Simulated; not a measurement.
# Ca (Fm-3m): equation of state

Aim: energy against volume of Ca in PBEsol, for its equilibrium volume and stiffness.

All numbers are computed with an electronic-structure code; they aren't measurements. Logs are shortened: lines on timing, memory, paths and dates and some standing lists are left out, and cuts for length are marked.

### 1 The structure

The structure is cubic, space group Fm-3m (No. 225). The conventional cell has a = 5.588 Å, b = 5.588 Å, c = 5.588 Å, α = 90.00°, β = 90.00°, γ = 90.00°. Around Ca (site symmetry m-3m) lie 12 Ca at 3.95 Å.

### 2 Equation of state, PBEsol

Potentials or basis: all-electron LAPW, scalar-relativistic.

No new run: the results of the series are fitted here.

Results:

- Equilibrium volume: 40.53 Å³/atom (rough: see the caveat)
- Bulk modulus: 17.8 GPa (rough)

Energy against volume, from the lowest point:
| volume (Å³/atom) | energy (meV/atom) |
| --- | --- |
| 41.014 | 0.00 |
| 41.886 | 2.10 |
| 42.759 | 6.02 |
| 43.632 | 11.58 |
| 44.504 | 18.69 |
| 45.377 | 27.18 |
| 46.250 | 36.94 |

Caveat: the minimum lies near or beyond the end of the volumes run.

Timing: the PBEsol equation of state behind this took 9.2 s of wall time on one thread of Arm Neoverse V1. The host was shared with other jobs. The program was a development build.
